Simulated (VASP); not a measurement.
Set up this calculation in VASP 6.6.1, as the native input.

```
Task                   : single point
Functional             : PBE
Potentials or basis    : VASP PAW PBE potentials, release 64 (Sn_d, S)
Cutoff                 : 520 eV
k mesh                 : 8 × 8 × 5
Occupations            : gaussian, width 0.024 eV
Spin                   : no spin polarisation
Further INCAR settings : ALGO = Normal; EDIFF = 1e-07
```

The structure of SnS2 (Berndtite-2T) lies in POSCAR:

```
SnS2
1.0
    3.6390000000      0.0000000000      0.0000000000
   -1.8195000000      3.1514664444      0.0000000000
    0.0000000000      0.0000000000      5.8680000000
Sn S
1 2
Direct
    0.0000000000      0.0000000000      0.0000000000
    0.6666666667      0.3333333333      0.7500000000
    0.3333333333      0.6666666667      0.2500000000
```

One way to write it, as run:

INCAR

```
  PREC = Accurate
  ENCUT = 520
  EDIFF = 1E-7
  ISMEAR = 0
  SIGMA = 0.024
  LREAL = False
  LASPH = True
  NELM = 80
  ALGO = Normal
  ISIF = 2
  LWAVE = False
  LCHARG = False
  GGA = PE
```

KPOINTS

```
regular mesh
0
Gamma
  8 8 5
```

Potentials or basis: VASP PAW PBE potentials, release 64 (Sn_d, S).

Launch:

```console
$ cat potpaw_PBE.64/Sn_d/POTCAR potpaw_PBE.64/S/POTCAR > POTCAR
$ mpirun -np 1 vasp_std > vasp.out
```

Results of the run:

The pressure is 4.2 GPa, the largest force is 0.241 eV/Å and the band gap on the k mesh is 1.48 eV, indirect (least direct gap 1.95 eV).

Caveat: spin-orbit coupling is left out, which moves the levels of the heavy elements; an odd mesh through Γ misses points on the zone boundary, where band edges often lie; this functional lacks dispersion, which binds the layers, so the pressure and a relaxed spacing across them are unreliable.

Wall time 36 s on 1 thread of Intel(R) Xeon(R) Platinum 8488C (Sapphire Rapids) (shared host), peak memory 0.2 GiB.
